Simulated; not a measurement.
BaO2: the effect of functional

The system is BaO2.

```xyz
3
Lattice="-1.9008 1.9008 3.3893 1.9008 -1.9008 3.3893 1.9008 1.9008 -3.3893" Properties=species:S:1:pos:R:3 pbc="T T T"
Ba    0.0000    0.0000    0.0000
O     0.0000    0.0000    4.1302
O     0.0000    0.0000    2.6484
```

Alike in all runs:

| Property | Result |
| --- | --- |
| Program | unnamed code |
| Task | projected density of states |
| Potentials or basis | built-in PAW |
| k mesh | 6 × 6 × 6 |
| Occupations | fermi-dirac, width 0.05 eV |
| Spin | no spin polarisation |

```csv
functional,cutoff,gap on the mesh (eV),pressure (GPa),largest force (eV/Å)
LDA,420 eV (not typed: the program's choice for these potentials),2.05,-5.2,0.58
PBE,420 eV (not typed: the program's choice for these potentials),2.27,2.9,0.07
PBEsol,420 eV (not typed: the program's choice for these potentials),2.10,-1.8,0.27
RPBE,420 eV (not typed: the program's choice for these potentials),2.41,6.3,0.25
revPBE,420 eV (not typed: the program's choice for these potentials),2.38,5.4,0.20
BLYP,420 eV (not typed: the program's choice for these potentials),?,?,?
r2SCAN,500 eV (not typed: the program's choice for these potentials),2.69,1.1,0.13
HSE06,420 eV (not typed: the program's choice for these potentials),3.81,0.1,0.68
PBE0,420 eV (not typed: the program's choice for these potentials),4.57,0.1,0.67
r2SCAN0,500 eV (not typed: the program's choice for these potentials),4.85,-0.8,0.77
```

Q: What does the run with functional BLYP give?

A: gap on the mesh 2.46 eV; pressure 7.1 GPa; largest force 0.51 eV/Å.

Caveats: spin-orbit coupling is left out, which moves the levels of the heavy elements; the PAW data sets come from PBE, with cores solved anew for the run's functional, which leaves a small shift of forces and pressure (some runs); the thresholds are loose for stress (some runs).

A k mesh can miss the band edges.

Cost: 10 timed runs behind this (inputs of 3 atoms) took 1.9 to 44 s of wall time each (median 2.4 s), on 2 threads of Arm Neoverse V2. Launch command: `dft run input.yaml --threads 2 --pin off --max-ram 5632MiB --backend cpu --events-out ev --progress --plain --runs-dir out`. The hosts were shared, so the times are rough. The program was a development build.
